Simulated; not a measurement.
YbS:

```
Yb S
1.0
     0.00000    2.83850    2.83850
     2.83850    0.00000    2.83850
     2.83850    2.83850    0.00000
Yb S
1 1
Direct
  0.50000 0.50000 0.50000
  0.00000 0.00000 0.00000
```

Base run:

* Program: an electronic-structure code
* Functional: LDA
* Potentials or basis: all-electron LAPW, scalar-relativistic
* Cutoff: 230 eV (chosen from the basis error)
* Basis error allowed: 0.001 eV/atom
* k mesh: 8 × 8 × 8
* Occupations: fermi-dirac, width 0.05 eV
* Spin: collinear spin, ferromagnetic start
* Starting moments: [1.0, 0.0] μB

Its results: pressure -8.7 GPa; net moment 0.00 μB per cell.

The run is repeated on the same cell with these changes: functional from LDA to PBE; occupations from fermi-dirac, width 0.05 eV to gaussian, width 0.022 eV. What comes out?

Pressure -2.8 GPa; net moment 0.00 μB per cell.

Caveats: an open f shell can end in a state above the lowest; the starting moments weren't kept.

Wall times with 2 atoms in the input: PBE single point, 20 s; LDA band structure, 23 s. They ran on 2 threads of Arm Neoverse V2. Each time covers all that its run computed. The hosts were shared with other jobs. The program was a development build.
